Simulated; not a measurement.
# Straining SnSb

All numbers below come from DFT PBEsol, scalar-relativistic, plane waves, PAW. Run with 420 eV cutoff, 10×10×8 k-mesh, Gaussian smearing of 0.10 eV, no spin polarisation.

The relaxed crystal:

```
CELL_PARAMETERS angstrom
3.04360 3.04360 0.00000
-3.04360 3.04360 0.00000
0.00000 0.00000 6.08720
ATOMIC_POSITIONS crystal
Sn 0.00000 0.00000 0.00000
Sn 0.50000 0.50000 0.50000
Sb 0.50000 0.50000 0.00000
Sb 0.00000 0.00000 0.50000
```

Deformation: biaxial strain in the a-b plane, with the length and tilt of c and the atoms relaxed, all within the symmetry that the strain leaves. Energies are extrapolated to zero smearing.

```tsv
strain (%)	ΔE (meV/atom)	a (Å)	b (Å)	c (Å)
-4.0	51.1	4.132	4.132	6.167
-2.0	12.9	4.218	4.218	6.117
+0.0	0.0	4.304	4.304	6.087
+2.0	10.5	4.390	4.390	6.069
+4.0	39.0	4.476	4.476	6.042
```

(1) What stiffness (1/V) d²E/dε² at zero strain does a cubic fit over all points give?

(2) How does the free axis c answer a small strain?

Answers

(1) A cubic fit gives (1/V) d²E/dε² = 318 GPa at zero strain (twice the biaxial modulus).

(2) Between the innermost points its strain is -0.19 times the applied one.

Wall times with 4 atoms in the input, where recorded: PBEsol single point, 28 s; PBEsol cell relaxation (4 runs), 95 s to 1.9 min each. They ran on one thread (processor not recorded). The times give a sense of scale, and aren't a controlled comparison. The program was a development build.
